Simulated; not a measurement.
## Structure search for InGa2N3

Computed with DFT PBE, scalar-relativistic, plane waves, PAW. Settings: cutoff 420 eV, Γ-centred meshes spaced at most about 0.3 Å⁻¹, and about 0.25 Å⁻¹ or finer for metals (2π included), Gaussian smearing. Spin is collinear in cells that carry moments; the others ran without spin or lost their moments.

Formation energies are uncorrected and refer to the elements' standard structures at the same level (N₂ as a molecule).

These are static total energies at zero pressure. The comparison covers the computed candidates alone. The k mesh leaves some 4 meV/atom of noise in the energy of each metallic cell. No dispersion correction is applied, so the spacing and binding between layers, chains or molecules are poorly described (Pmmm, P6/mmm), and this can change margins and order among such cells. Kohn–Sham gaps at this level usually fall short of measured ones. The zero gap of P6/mmm may come from the functional, which often closes small gaps. The magnetic state reached may not be the lowest.

Invented guesses and database cells were relaxed alike, and ends that match in structure, energy and magnetic state were merged. ΔE counts from the first row. Coordination counts N atoms around Ga and In (those within 1.25 times the shortest such distance or 1.15 times the sum of covalent radii; a plus sign parts nearer from farther groups; the shortest distance is added where it is long for a bond). The ends were matched against large subsets of the Crystallography Open Database and the Materials Project, so a missing match doesn't prove that a structure is unreported.

| # | reached from | type and space group | atoms | Å³/atom | coordination | ΔE (meV/atom) | gap on mesh (eV) | moments | in databases |
| --- | --- | --- | --- | --- | --- | --- | --- | --- | --- |
| 1 | a Materials Project cell | Cmc2_1 (No. 36) | 12 | 13.0 | In 4, Ga 4 | 0 | 0.87 | none | Materials Project |
| 2 | In and Ga ordered on rock salt sites | P-3m1 (No. 164) | 6 | 10.8 | In 6, Ga 6 | 432 | 0.33 | none | no match |
| 3 | In and Ga ordered on rock salt sites | I4/mmm (No. 139) | 6 | 11.0 | In 6, Ga 1+5 | 454 | 0.19 | none | no match |
| 4 | random cell | Pmmm (No. 47) | 6 | 37.4 | In 2 from 3.8 Å, Ga 2 | 734 | 0.00 | none | no match |
| 5 | random cell | P6/mmm (No. 191) | 6 | 19.8 | In 12 from 3.6 Å, Ga 3 | 1202 | 0.00 | parallel, 0.5 μB | no match |
| 6 | random cell | R-3m (No. 166) | 6 | 16.2 | In 6, Ga 3 | 1206 | 0.00 | none | no match |

The lowest: Space group Cmc2_1 (No. 36), orthorhombic, a = 10.021 Å, b = 5.780 Å, c = 5.398 Å. In has 4 N at 2.18–2.19 Å; Ga is surrounded by 4 N at 1.97–1.98 Å; N on a site of symmetry 1 has 3 Ga at 1.97–1.98 Å and 1 In at 2.18 Å; around N on a site of symmetry m lie 2 Ga at 1.97 Å and 2 In at 2.18–2.19 Å. Its energy over the elements is −0.243 eV/atom. It lies below the elements, which doesn't yet make it stable against other compounds or structures. Materials Project cells can be hypothetical, and an observed structure of this formula, if there is one, may be missing.

```
In Ga N
1.0
     5.01048   -2.89020    0.00000
     5.01048    2.89020    0.00000
     0.00000    0.00000    5.39806
In Ga N
2 4 6
Direct
  0.32537 0.67463 0.98979
  0.67463 0.32537 0.48979
  0.00702 0.33381 0.99259
  0.66619 0.99298 0.99259
  0.99298 0.66619 0.49259
  0.33381 0.00702 0.49259
  0.02640 0.33371 0.35902
  0.66629 0.97360 0.35902
  0.97360 0.66629 0.85902
  0.33371 0.02640 0.85902
  0.30777 0.69223 0.39498
  0.69223 0.30777 0.89498
```

The second: Space group P-3m1 (No. 164), trigonal, a = 3.123 Å, c = 7.686 Å. In has 6 N at 2.31 Å; Ga is surrounded by 6 N at 2.16–2.18 Å; N on a site of symmetry 3m has 3 Ga at 2.16 Å and 3 In at 2.31 Å; N on a site of symmetry -3m is surrounded by 6 Ga at 2.18 Å. Counting N atoms around Ga and In, the first has In 4, Ga 4 and the second has In 6, Ga 6. Shaken at random and relaxed again, row 1 came back. Cells without such a test can be saddle points. Some types were kept out of the candidates beforehand, so the set may lack a known form.

The wurtzite-like Cmc2_1 order wins clearly because four-fold coordination suits the directional, partly covalent sp³ bonding of both group 13 nitrides. Its Ga–N and In–N bonds keep distinct lengths, so the size mismatch is taken up largely by bond angles and nitrogen displacements. That strain is what drives the known tendency of In–Ga nitrides to separate into the binaries.

Six-fold coordination costs 432 meV/atom or more, whereas the two rock salt orderings differ little from each other, so coordination matters far more than cation arrangement. Both are denser than the ground structure, and pressure should therefore favour them, as it does in GaN and InN.

The 432 meV/atom step also exceeds the binding of Cmc2_1 relative to the elements, which puts every other candidate above them. For the rock salt cells that sign is less secure than the ordering, since this functional tends to underestimate the formation enthalpies of nitrides relative to molecular nitrogen.
